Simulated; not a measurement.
## Ideal shear of a crystal plane in BaTiO3

Method: DFT PBE, scalar-relativistic, plane waves, PAW. The runs took a 420 eV cutoff, a Γ-centred 6×6×2 mesh and Gaussian smearing (0.05 eV). No spin polarisation. Energies are free energies at this smearing, counted from the undisturbed cell; pressure is positive in compression.

The undisturbed cell (relaxed at this level; it needn't be the usual structure):

```xyz
15
Lattice="2.8631 -1.6530 -2.3563 0.0000 3.3060 -2.3563 8.5892 4.9590 7.0689" Properties=species:S:1:pos:R:3 pbc="T T T"
Ba    9.3093    5.3747    0.6276
Ba    3.5831    2.0687   -4.0850
Ba    6.4462    3.7217   -1.7287
Ti    9.3093    5.3747    4.2627
Ti    3.5831    2.0687   -0.4499
Ti    6.4462    3.7217    1.9064
O     9.3093    3.7568    5.1981
O     3.5831    0.4508    0.4855
O     6.4462    2.1038    2.8418
O     7.9082    6.1836    5.1981
O     2.1820    2.8777    0.4855
O     5.0451    4.5307    2.8418
O     2.1212    1.2247   -1.8708
O     4.9843    2.8777    0.4855
O     7.8473    4.5307    2.8418
```

The cut lies on the cell's a–b face, a (1 0 1) plane (indices in the standard cell, whose axes needn't be the Cartesian ones shown) of area 16.48 Å², between layers 1.86 Å apart. Vector c is tilted by f times 1·a + 0·b (length 4.060 Å) with the atoms' Cartesian places fixed: one unrelaxed fault a cell. The traction is dγ/du, the slope of γ against the slip u in Å.

```
     f  γ (mJ/m²) traction (GPa)
0.0000          0             0.0
0.1000        450            22.3
0.2000       1788            42.6
0.3000       3764            52.0
0.4000       5695            38.2
0.5000       6531             1.1
0.6000       5811           -34.6
0.7000       3911           -54.3
0.8000       1826           -44.7
0.9000        450           -22.4
```

Read off the first barrier and the stress needed to climb it, and compare with Frenkel's sinusoid.

The first sampled maximum lies at f = 0.500, a slip of 2.03 Å, with γ ≈ 6531 mJ/m², which stands in for the unstable fault energy γ_us, and the steepest sampled slope before it is 52.0 GPa. A sinusoid γ = γ_us sin²(πu/λ) with its maximum there has λ = 4.06 Å and a largest slope πγ_us/λ = 50.5 GPa (1 mJ/m² per Å = 0.01 GPa). The stand-in is too high: the stress and forces give a traction of 7.2 GPa across the line at this point, so it is no saddle, and slip that bends off the line crosses lower.

Is there a metastable fault on this line?

Apart from points where γ returns to about zero, no local minimum shows among the samples, so at this sampling the line offers no fault for a dislocation to split on; a fault can still lie off the line.

The cut is rigid; relaxing the faces lowers these energies and usually the stresses.

Cost: 10 runs of about 10 core-minutes in all, on Arm Neoverse V1 (shared hosts).